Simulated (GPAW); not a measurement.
# MnS (Fm-3m) in GPAW: further runs

Aim: see how the results for MnS move with the level of theory and the settings. Levels: PBEsol, r2SCAN. Tasks: equation of state.

All numbers are computed with GPAW 26.7.0; they aren't measurements. Logs are shortened: lines on timing, memory, paths and dates and some standing lists are left out, and cuts for length are marked. The log counts tension as positive stress, the text compression.

## 1. Starting point

Symmetry: Fm-3m, No. 225, cubic system. Conventional cell: a = 5.209 Å, b = 5.209 Å, c = 5.209 Å, α = 90.00°, β = 90.00°, γ = 90.00°. Around Mn (site symmetry m-3m) lie 6 S at 2.60 Å. S (site symmetry m-3m) has 6 Mn at 2.60 Å as nearest neighbours.

## 2. Equation of state, PBEsol, collinear spin, ferromagnetic start

Input file run.py:

```python
from ase import Atoms
from ase.eos import EquationOfState
from ase.io import Trajectory
from ase.units import GPa
from gpaw import GPAW, PW, setup_paths

setup_paths.insert(0, '.')

atoms = Atoms(['Mn', 'S'],
              cell=[[0.0, 2.6045, 2.6045],
                    [2.6045, 0.0, 2.6045],
                    [2.6045, 2.6045, 0.0]],
              scaled_positions=[[0.0, 0.0, 0.0],
                                [0.5, 0.5, 0.5]],
              pbc=True)
atoms.set_initial_magnetic_moments([4.0, 0.0])

traj = Trajectory('eos.traj', 'w')
volumes, energies = [], []
for x in [0.94, 0.96, 0.98, 1.0, 1.02, 1.04, 1.06]:
    a = atoms.copy()
    a.set_cell(atoms.cell * x**(1 / 3), scale_atoms=True)
    calc = GPAW(mode=PW(600),
                xc='PBEsol',
                kpts={'size': (9, 9, 9), 'gamma': True},
                occupations={'name': 'fermi-dirac', 'width': 0.05},
                nbands=21,
                convergence={'density': 1e-05, 'energy': 1e-05},
                maxiter=150,
                txt=f'eos-{x:.2f}.txt')
    a.calc = calc
    energies.append(a.get_potential_energy(force_consistent=True))
    volumes.append(a.get_volume())
    p = -a.get_stress()[:3].mean() / GPa
    calc.write(f'eos-{x:.2f}.gpw')
    traj.write(a)
    print(f'{x:.2f} {volumes[-1]:10.4f} A^3 {energies[-1]:14.6f} eV {p:9.3f} GPa', flush=True)

v0, e0, B = EquationOfState(volumes, energies, eos='birchmurnaghan').fit()
print(f'V0 = {v0:.4f} A^3, E0 = {e0:.6f} eV, B0 = {B / GPa:.2f} GPa')
```

Potentials or basis: PAW data sets generated in the run's folder for this functional, pw.

The run is started by

```console
$ gpaw-setup -f PBEsol Mn S
$ OMP_NUM_THREADS=1 python run.py
```

The program printed:

```text
__  _  _
 | _ |_)|_||  |
 |__||  | ||/\| - 26.7.0

Input parameters:
  mode=PW(ecut=600.0),
  convergence={'density': 1e-05, 'energy': 1e-05},
  kpts=MonkhorstPack(size=(9, 9, 9), gamma=True),
  maxiter=150,
  nbands=21,
  occupations=Occupations(name='fermi-dirac', width=0.05),
  xc=XC(name='PBEsol')

Diagonalizing LCAO Hamiltonian
Converting LCAO to pw mode

               S

       Mn

Atoms  # Å, Bohr magnetons
|   | symbol |        x |        y |        z |    initial magnetic moments |
|---|--------|----------|----------|----------|-----------------------------|
| 0 |     Mn | 0.000000 | 0.000000 | 0.000000 | ( 0.0000,  0.0000,  4.0000) |
| 1 |      S | 2.551332 | 2.551332 | 2.551332 | ( 0.0000,  0.0000,  0.0000) |

Unit cell  # Å
| periodic |        x |        y |        z |  lengths |    angles |
|----------|----------|----------|----------|----------|-----------|
|      yes | 0.000000 | 2.551332 | 2.551332 | 3.608128 | 60.000000 |
|      yes | 2.551332 | 0.000000 | 2.551332 | 3.608128 | 60.000000 |
|      yes | 2.551332 | 2.551332 | 0.000000 | 3.608128 | 60.000000 |

Number of symmetries: 48
Symmetry operations  # r_c * U_cc + t_c -> r_c
|    | kind |            matrix            |
|----|------|------------------------------|
|  0 |  σ   |  1, 0, 0,  1, 0,-1,  1,-1, 0 |
|  1 |  C2  |  1, 0, 0,  1,-1, 0,  1, 0,-1 |
|  2 |  E   |  1, 0, 0,  0, 1, 0,  0, 0, 1 |
|  3 |  σ   |  1, 0, 0,  0, 0, 1,  0, 1, 0 |
|  4 |  C4  |  1, 0,-1,  1, 0, 0,  1,-1, 0 |
|  5 |  S6  |  1, 0,-1,  1,-1, 0,  1, 0, 0 |
|  6 |  σ   |  1, 0,-1,  0, 1,-1,  0, 0,-1 |
|  7 |  C3  |  1, 0,-1,  0, 0,-1,  0, 1,-1 |
|  8 |  S6  |  1,-1, 0,  1, 0, 0,  1, 0,-1 |
|  9 |  C4  |  1,-1, 0,  1, 0,-1,  1, 0, 0 |
| 10 |  C3  |  1,-1, 0,  0,-1, 1,  0,-1, 0 |
| 11 |  σ   |  1,-1, 0,  0,-1, 0,  0,-1, 1 |
| 12 |  σ   |  0, 1, 0,  1, 0, 0,  0, 0, 1 |
| 13 |  C4  |  0, 1, 0,  0, 1,-1, -1, 1, 0 |
| 14 |  C3  |  0, 1, 0,  0, 0, 1,  1, 0, 0 |
| 15 |  S6  |  0, 1, 0, -1, 1, 0,  0, 1,-1 |
| 16 |  C2  |  0, 1,-1,  1, 0,-1,  0, 0,-1 |
| 17 |  σ   |  0, 1,-1,  0, 1, 0, -1, 1, 0 |
| 18 |  S4  |  0, 1,-1,  0, 0,-1,  1, 0,-1 |
| 19 |  C4  |  0, 1,-1, -1, 1, 0,  0, 1, 0 |
| 20 |  C3  |  0, 0, 1,  1, 0, 0,  0, 1, 0 |
| 21 |  σ   |  0, 0, 1,  0, 1, 0,  1, 0, 0 |
| 22 |  S6  |  0, 0, 1,  0,-1, 1, -1, 0, 1 |
| 23 |  C4  |  0, 0, 1, -1, 0, 1,  0,-1, 1 |
| 24 |  S4  |  0, 0,-1,  1, 0,-1,  0, 1,-1 |
| 25 |  C3  |  0, 0,-1,  0, 1,-1,  1, 0,-1 |
| 26 |  C2  |  0, 0,-1,  0,-1, 0, -1, 0, 0 |
| 27 |  S6  |  0, 0,-1, -1, 0, 0,  0,-1, 0 |
| 28 |  S4  |  0,-1, 1,  1,-1, 0,  0,-1, 0 |
| 29 |  C4  |  0,-1, 1,  0, 0, 1, -1, 0, 1 |
| 30 |  C2  |  0,-1, 1,  0,-1, 0,  1,-1, 0 |
| 31 |  σ   |  0,-1, 1, -1, 0, 1,  0, 0, 1 |
| 32 |  C3  |  0,-1, 0,  1,-1, 0,  0,-1, 1 |
| 33 |  S6  |  0,-1, 0,  0, 0,-1, -1, 0, 0 |
| 34 |  S4  |  0,-1, 0,  0,-1, 1,  1,-1, 0 |
| 35 |  C2  |  0,-1, 0, -1, 0, 0,  0, 0,-1 |
| 36 |  C2  | -1, 1, 0,  0, 1, 0,  0, 1,-1 |
[... 100 lines left out ...]
    |   3s |  2.000 |     -17.192 |    0.974 |
    |   3p |  4.000 |      -6.978 |    0.979 |
    |    s |        |      10.020 |    0.974 |
    |    p |        |      20.234 |    0.979 |
    |    d |        |       0.000 |    0.900 |

    Using partial waves for S as LCAO basis

Reference energy: -42323.512009  # eV

eigensolver:
  PPCG
  Converge bands: occupied
  niter=2

density mixing:
  MSR1-Mixer
  Pratt-step length: 0.05
  Maximum mixing coefficient: 0.75
  Old densities: 10
  SVD Regularization: 0.005
  Good broyden scale: 1.0
  Trust region scale: 1.0
  Backstep threshold: 4.0
  History deletion threshold: 6.0
  Fourier metric: weight=20.0, sigma=0.015

occupation numbers:
  Fermi-Dirac:
    width: 0.0500  # eV

poisson solver:
  ecut: 4800.0  # eV

xc functional:
  name: PBEsol with 2 nearest neighbor stencil

convergence criteria:
- Maximum integral of absolute [dens]ity change: 1e-05 electrons / valence electron
- Maximum [total energy] change in last 3 cyles: 1e-05 eV / valence electron
- Maximum integral of absolute [eigenst]ate change: 4e-08 eV^2 / valence electron
maximum number of iterations: 150

SCF iterations
|iter     | |      energy | eigst |  dens |  magmom |
|---------|-|-------------|-------|-------|---------|
|iter:   1| |  -15.526571 | +0.07 |       |  +4.0037|
|iter:   2| |  -15.519852 | -1.99 | -1.24 |  +4.0190|
|iter:   3| |  -15.530628 | -2.75 | -1.27 |  +4.2348|
|iter:   4| |  -15.525137 | -3.06 | -1.68 |  +4.3204|
|iter:   5| |  -15.526760 | -3.93 | -2.04 |  +4.3734|
|iter:   6| |  -15.527852 | -4.69 | -2.33 |  +4.4355|
|iter:   7| |  -15.527903 | -5.65 | -2.86 |  +4.4538|
|iter:   8| |  -15.527904c| -6.75 | -3.69 |  +4.4571|
|iter:   9| |  -15.527904c| -7.64c| -4.30 |  +4.4568|
|iter:  10| |  -15.527904c| -7.97c| -4.86 |  +4.4566|
|iter:  11| |  -15.527904c| -8.66c| -5.63c|  +4.4566|

Converged in 11 steps
Energy contributions relative to reference atoms: (reference = -42323.512009)

Energy contributions:
  Kinetic:          13.173940
  Coulomb:         -11.028260
  Zero:              0.207085
  External:          0.000000
  Xc:              -17.875840
  Entropy:          -0.009658
  Spinorbit:         0.000000
  ----------------------------
  Free energy:     -15.532733
  Extrapolated:    -15.527904

dipole moment: (-11.294033, -11.294033, -11.294033)  # |e|*Ang

Total magnetic moment: (0.000000, 0.000000, 4.456619)

Local magnetic moments
|        x |        y |        z |
|----------|----------|----------|
| 0.000000 | 0.000000 | 3.975015 |  # Mn   0
| 0.000000 | 0.000000 | 0.086188 |  # S    1

Fermi level: 7.696
Eigenvalues  # (at kpt = [0.000, 0.000, 0.000])
| band index |      eig [eV] | occ [0-1] |      eig [eV] | occ [0-1] |
|------------|---------------|-----------|---------------|-----------|
|          0 |       -73.761 |     1.000 |       -69.396 |     1.000 |
|        ... |               |           |               |           |
|          3 |       -42.680 |     1.000 |       -38.401 |     1.000 |
|          4 |        -7.402 |     1.000 |        -7.093 |     1.000 |
|          5 |         4.321 |     1.000 |         5.896 |     1.000 |
|          6 |         4.321 |     1.000 |         5.896 |     1.000 |
|          7 |         4.321 |     1.000 |         5.896 |     1.000 |
|          8 |         4.425 |     1.000 |         7.726 |     0.354 |
|          9 |         4.425 |     1.000 |         7.726 |     0.354 |
|         10 |         5.669 |     1.000 |         7.726 |     0.354 |
|         11 |         5.669 |     1.000 |         7.838 |     0.056 |
|         12 |         5.669 |     1.000 |         7.838 |     0.056 |
|         13 |         9.714 |     0.000 |        10.647 |     0.000 |
|         14 |        16.291 |     0.000 |        17.416 |     0.000 |
|         15 |        16.291 |     0.000 |        17.416 |     0.000 |
|         16 |        16.291 |     0.000 |        17.416 |     0.000 |
|         17 |        18.148 |     0.000 |        18.357 |     0.000 |
|        ... |               |           |               |           |
|         20 |        20.291 |     0.000 |        21.886 |     0.000 |

No gap
No difference between direct/indirect transitions

Stress tensor  # eV/Ang^3
|        x |        y |        z |
|----------|----------|----------|
| 0.029870 | 0.000000 | 0.000000 |
| 0.000000 | 0.029870 | 0.000000 |
| 0.000000 | 0.000000 | 0.029870 |

# Writing to eos-0.94.gpw (mode='')
```

stdout:

```text
0.94    33.2147 A^3     -15.532733 eV    -4.786 GPa
0.96    33.9214 A^3     -15.510157 eV    -5.555 GPa
0.98    34.6281 A^3     -15.484174 eV    -6.347 GPa
1.00    35.3348 A^3     -15.454550 eV    -7.202 GPa
1.02    36.0415 A^3     -15.421178 eV    -8.032 GPa
1.04    36.7482 A^3     -15.384234 eV    -8.782 GPa
1.06    37.4549 A^3     -15.344208 eV    -9.468 GPa
RuntimeError: Optimal parameters not found: Number of calls to function has reached maxfev = 1000.
```

Run time: 4.2 min. Hardware: 1 thread of Arm Neoverse V2, shared host; peak memory 0.32 GiB.

Results:

```yaml
Equilibrium_volume: outside the volumes run
```

Energy against volume, from the lowest point:
```csv
volume (Å³/atom),energy (meV/atom)
16.607,0.00
16.961,11.29
17.314,24.28
17.667,39.09
18.021,55.78
18.374,74.25
18.727,94.26
```

## 3. Equation of state, r2SCAN, collinear spin, ferromagnetic start

run.py: that of step 2 with these lines changed.

```diff
@@ -4,5 +4,3 @@
 from ase.units import GPa
-from gpaw import GPAW, PW, setup_paths
-
-setup_paths.insert(0, '.')
+from gpaw import GPAW, PW
 
@@ -23,3 +21,3 @@
     calc = GPAW(mode=PW(600),
-                xc='PBEsol',
+                xc='MGGA_X_R2SCAN+MGGA_C_R2SCAN',
                 kpts={'size': (9, 9, 9), 'gamma': True},
```

Potentials or basis: GPAW PAW data sets (gpaw-data 1.2.1), pw.

The run is started by

```console
$ OMP_NUM_THREADS=1 python run.py
```

It took 18 min on 1 thread of Arm Neoverse V2, shared host; peak memory 0.92 GiB.

It converged, with:

```yaml
Equilibrium_volume: "17.90 Å³/atom (rough: see the caveat)"
Bulk_modulus: 75 GPa (rough)
```

Energy against volume, from the lowest point:
```
volume (Å³/atom)  energy (meV/atom)
          16.607              22.05
          16.961              11.42
          17.314               4.41
          17.667               0.56
          18.021               0.00
          18.374               2.71
          18.727               8.69
```

Caveat: the fit is doubtful: noisy points or a state that changes with volume; the PAW data sets were made with another functional, which shifts forces and pressure a little.
